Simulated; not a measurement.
Runs of the program on TiBr2. The structure is trigonal, space group P-3m1 (No. 164). The conventional cell has a = 3.629 Å, b = 3.629 Å, c = 6.492 Å, α = 90.00°, β = 90.00°, γ = 120.00°. Br (site symmetry 3m) has 3 Ti at 2.65 Å as nearest neighbours. Ti (site symmetry -3m) has 6 Br at 2.65 Å as nearest neighbours.

```csv
level,gap on the mesh (eV),pressure (GPa),relaxed volume (Å³/atom)
r2SCAN,none,0.0,(b)
r2SCAN+rVV10,none,0.0,23.22
r2SCAN+D3(BJ)-ATM,none,0.0,(a)
r2SCAN+D4,none,0.0,23.71
r2SCAN+D3(BJ),none,0.0,23.18
```

Alike in all rows: task relaxation of cell and atoms; potentials or basis built-in PAW; no spin polarisation; cell relaxed; k mesh 8 × 8 × 4; cutoff (eV) 500; smearing fermi-dirac 0.05 eV.

Question: Fill in the values left out.

Answer: (a) 23.45; (b) 24.55.

Caveats: the plane-wave basis is chosen anew once the cell has moved, so the energies of steps on either side of that aren't comparable; semilocal functionals often make such compounds metallic where correlation or magnetic order opens a gap, which also shifts bond lengths; the PAW data sets come from PBE, with cores solved anew for the run's functional, which leaves a small shift of forces and pressure; the dispersion damping was fitted for another functional or another form of the correction (some runs).

A k mesh can miss the band edges, and the runs leave out spin-orbit coupling on Br.

A gap of «none» marks a metal or a gap under the smearing width.

Run times: 5 timed runs behind this (inputs of 3 atoms) took 19 to 30 s of wall time each (median 23 s), on 2 threads of Arm Neoverse V2. Among them: r2SCAN+D3(BJ) cell relaxation, 19 s; r2SCAN+D4 cell relaxation, 21 s; r2SCAN cell relaxation, 26 s. Each time covers all that its run computed. The hosts were shared with other jobs. The program was a development build.
